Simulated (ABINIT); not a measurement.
# YAs (Fm-3m) in ABINIT: reference runs, part 2 of 2

ABINIT 10.8.3 (patched build). Earlier steps stand in the parts before.

**4. Single point, PBE (atoms moved at random, drawn with an rms of 0.05 Å)**

Input file run.abi:

```
# Pseudopotentials
pp_dirpath "./"
pseudos "Y.GGA_PBE-JTH.xml, As.GGA_PBE-JTH.xml"

# Structure
acell 7.763543694 7.763543694 7.763543694
rprim
     0.0000000000     0.7071067812     0.7071067812
     0.7071067812     0.0000000000     0.7071067812
     0.7071067812     0.7071067812     0.0000000000
ntypat 2
znucl 39 33
natom 2
typat 1 2
xcart
     2.9197341600     2.9302328300     2.9219593900
     0.0013217750     0.0208782350     0.0324895200 Angstrom
chkprim 0
chksymtnons 0
tolsym 1.0e-6

# Plane-wave basis
ecut 16.0
pawecutdg 32.0

# k points
kptopt 1
ngkpt 8 8 8
nshiftk 1
shiftk 0.0 0.0 0.0

# Exchange and correlation
ixc 11

# Bands and occupations
nband 17
occopt 3
tsmear 0.05 eV

# SCF cycle
nstep 100
tolvrs 1.0e-9

# Output
iomode 3
prtwf 0
prtden 0
prteig 0
prtebands 0
```

Potentials or basis: JTH PAW PBE v2.0.

Run with:

```sh
$ abinit run.abi > log 2>&1
```

run.abo:

```text
.Version 10.8.3 of ABINIT
 Symmetries : space group P1 (#  1); Bravais aP (primitive triclinic)
================================================================================
 Values of the parameters that define the memory need of the present run
     intxc =       0    ionmov =       0      iscf =      17    lmnmax =      18
     lnmax =       6     mgfft =      30  mpssoang =       3    mqgrid =    3001
     natom =       2  nloc_mem =       2    nspden =       1   nspinor =       1
    nsppol =       1      nsym =       1    n1xccc =       1    ntypat =       2
    occopt =       3   xclevel =       2
       mpw =        1036          nfft =       27000          nkpt =         260
 PAW method is used; the additional fine FFT grid is defined by:
   mgfftf=        40    nfftf =     64000
================================================================================
================================================================================

--------------------------------------------------------------------------------
------------- Echo of variables that govern the present computation ------------
--------------------------------------------------------------------------------
 -outvars: echo values of preprocessed input variables --------
            acell      7.7635436940E+00  7.7635436940E+00  7.7635436940E+00 Bohr
              amu      8.89058500E+01  7.49215900E+01
          chkprim           0
      chksymtnons           0
             ecut      1.60000000E+01 Hartree
                       outvar_i_n : Printing only first  50 k-points.
              ixc          11
                       outvar_i_n : Printing only first  50 k-points.
         kptrlatt        8    0    0      0    8    0      0    0    8
          kptrlen      6.21083496E+01
            natom           2
            nband          17
            ngfft          30      30      30
          ngfftdg          40      40      40
             nkpt         260
            nstep         100
             nsym           1
           ntypat           2
                       prtocc : prtvol=0, do not print more k-points.
           occopt           3
        pawecutdg      3.20000000E+01 Hartree
         pawxcdev           0
           prtden           0
        prtebands           0
           prteig           0
            prtwf           0
            rprim      0.0000000000E+00  7.0710678120E-01  7.0710678120E-01
                       7.0710678120E-01  0.0000000000E+00  7.0710678120E-01
                       7.0710678120E-01  7.0710678120E-01  0.0000000000E+00
          spgroup           1
           tolsym      1.00000000E-06
           tolvrs      1.00000000E-09
           tsmear      1.83746611E-03 Hartree
            typat      1  2
           useylm           1
                       outvars : Printing only first  50 k-points.
           xangst      2.9197341600E+00  2.9302328300E+00  2.9219593900E+00
                       1.3217750000E-03  2.0878235000E-02  3.2489520000E-02
            xcart      5.5174979229E+00  5.5373375338E+00  5.5217029981E+00
                       2.4977927501E-03  3.9454146142E-02  6.1396294762E-02
             xred      5.0472600033E-01  5.0111200033E-01  5.0396000033E-01
                       8.9580000059E-03  2.2260000015E-03 -1.7710000012E-03
            znucl       39.00000   33.00000

================================================================================

 chkinp: Checking input parameters for consistency.

================================================================================
== DATASET  1 ==================================================================

--- !DatasetInfo
iteration_state: {dtset: 1, }
dimensions: {natom: 2, nkpt: 260, mband: 17, nsppol: 1, nspinor: 1, nspden: 1, mpw: 1036, }
cutoff_energies: {ecut:  16.0, pawecutdg:  32.0, }
electrons: {nelect:   2.60000000E+01, charge:   0.00000000E+00, occopt:   3.00000000E+00, tsmear:   1.83746611E-03, }
meta: {optdriver: 0, ionmov: 0, optcell: 0, iscf: 17, paral_kgb: 0, }
[... 94 lines left out ...]
- [  1.31252312E-03,   4.22351459E-04,  -1.49935155E-03, ]
force_length_stats: {min:   2.03694692E-03, max:   2.03694692E-03, mean:   2.03694692E-03, }
...

 Integrated electronic density in atomic spheres:
 ------------------------------------------------
 Atom  Sphere_radius  Integrated_density
    1        2.22007          8.04543725
    2        2.10392         12.74714681

================================================================================

 ----iterations are completed or convergence reached----

 Mean square residual over all n,k,spin=   61.525E-08; max=  33.468E-05
 reduced coordinates (array xred) for    2 atoms
       0.504726000330      0.501112000328      0.503960000330
       0.008958000006      0.002226000001     -0.001771000001
 rms dE/dt=  6.4998E-03; max dE/dt=  9.5552E-03; dE/dt below (all hartree)
    1      -0.006026404492     -0.001158786660      0.009555229701
    2       0.005798312024      0.000892460345     -0.009492493988

 cartesian coordinates (angstrom) at end:
    1      2.91973416000000     2.93023283000000     2.92195939000000
    2      0.00132177500000     0.02087823500000     0.03248952000000

 cartesian forces (hartree/bohr) at end:
    1     -0.00131252311809    -0.00042235145945     0.00149935154648
    2      0.00131252311809     0.00042235145945    -0.00149935154648
 frms,max,avg= 1.1760319E-03 1.4993515E-03  -1.116E-06 -4.598E-06  2.537E-05 h/b

 cartesian forces (eV/Angstrom) at end:
    1     -0.06749265238841    -0.02171818526122     0.07709975644591
    2      0.06749265238841     0.02171818526122    -0.07709975644591
 frms,max,avg= 6.0473989E-02 7.7099756E-02  -5.738E-05 -2.364E-04  1.305E-03 e/A
 length scales=  7.763543694000  7.763543694000  7.763543694000 bohr
              =  4.108290395927  4.108290395927  4.108290395927 angstroms
 Fermi (or HOMO) energy (hartree) =   0.26884   Average Vxc (hartree)=  -0.36755
 Eigenvalues (hartree) for nkpt= 260  k points:
 kpt#   1, nband= 17, wtk=  0.00195, kpt=  0.0000  0.0000  0.0000 (reduced coord)
  -1.28607   -0.99187   -0.99187   -0.99139   -0.99138   -0.99138   -0.54888   -0.54888
  -0.54888   -0.12938    0.29032    0.29037    0.29041    0.32464    0.32479    0.32489
   0.35222
      occupation numbers for kpt#   1
   2.00000    2.00000    2.00000    2.00000    2.00000    2.00000    2.00000    2.00000
   2.00000    2.00000    0.00002    0.00002    0.00002    0.00000    0.00000    0.00000
   0.00000
 prteigrs : prtvol=0 or 1, do not print more k-points.

--- !EnergyTerms
iteration_state     : {dtset: 1, }
comment             : Components of total free energy in Hartree
kinetic             :  1.47753444929349E+01
hartree             :  4.14219274010727E+01
xc                  : -1.01564581739381E+01
Ewald energy        : -8.86184244786813E+01
psp_core            :  3.02673339544324E+00
local_psp           : -1.21385820796685E+02
PAW spherical_terms :  8.23947062945090E+00
internal            : -1.52697227530403E+02
'-kT*entropy'       : -8.71472317165632E-05
total_energy        : -1.52697314677634E+02
total_energy_eV     : -4.15510560841721E+03
...

--- !EnergyTermsDC
iteration_state     : {dtset: 1, }
comment             : '"Double-counting" decomposition of free energy'
band_energy         : -1.48111598588867E+01
Ewald energy        : -8.86184244786813E+01
psp_core            :  3.02673339544324E+00
xc_dc               : -4.12445335557432E+01
PAW spherical_terms : -1.10498492142244E+01
internal            : -1.52697233712092E+02
'-kT*entropy'       : -8.71472317165632E-05
total_energy_dc     : -1.52697320859324E+02
total_energy_dc_eV  : -4.15510577662955E+03
...

--- !EnergyTermsWithPAWCore
iteration_state     : {dtset: 1, }
comment             : 'Components of total free energy, including PAW core contributions'
Total energy        : -5.64645417796128E+03
Total energy DC     : -5.64645418414297E+03
Total energy (eV)   : -1.53647845556737E+05
Total energy DC (eV): -1.53647845724950E+05
...

 Cartesian components of stress tensor (hartree/bohr^3)
  sigma(1 1)= -1.87042826E-05  sigma(3 2)=  7.93273460E-08
  sigma(2 2)= -1.80992749E-05  sigma(3 1)= -2.36516598E-07
  sigma(3 3)= -1.87088496E-05  sigma(2 1)=  6.76871544E-08

-Cartesian components of stress tensor (GPa)         [Pressure=  5.4441E-01 GPa]
- sigma(1 1)= -5.50298993E-01  sigma(3 2)=  2.33389110E-03
- sigma(2 2)= -5.32499052E-01  sigma(3 1)= -6.95855855E-03
- sigma(3 3)= -5.50433360E-01  sigma(2 1)=  1.99142484E-03

== END DATASET(S) ==============================================================
================================================================================

 -outvars: echo values of variables after computation  --------
            acell      7.7635436940E+00  7.7635436940E+00  7.7635436940E+00 Bohr
           etotal     -1.5269732086E+02
            fcart     -1.3125231181E-03 -4.2235145945E-04  1.4993515465E-03
                       1.3125231181E-03  4.2235145945E-04 -1.4993515465E-03
            rprim      0.0000000000E+00  7.0710678120E-01  7.0710678120E-01
                       7.0710678120E-01  0.0000000000E+00  7.0710678120E-01
                       7.0710678120E-01  7.0710678120E-01  0.0000000000E+00
           strten     -1.8704282595E-05 -1.8099274886E-05 -1.8708849649E-05
                       7.9327346038E-08 -2.3651659772E-07  6.7687154408E-08
           xangst      2.9197341600E+00  2.9302328300E+00  2.9219593900E+00
                       1.3217750000E-03  2.0878235000E-02  3.2489520000E-02
             xred      5.0472600033E-01  5.0111200033E-01  5.0396000033E-01
                       8.9580000059E-03  2.2260000015E-03 -1.7710000012E-03
 Calculation completed.
```

Run time: 2.4 min. Hardware: 1 thread of Arm Neoverse V1, shared host; peak memory 0.23 GiB.

Results:

```yaml
Free_energy: -4155.1058 eV
Pressure: 0.5 GPa
Largest_force: 0.105 eV/Å
Band_gap_on_the_k_mesh: none (metal or under the smearing width)
Valence_electrons_inside_the_program's_atomic_spheres: Y 8.05; As 12.75
```

Forces on the atoms (eV/Å):
```
Y   -0.067 -0.022  0.077
As   0.067  0.022 -0.077
```
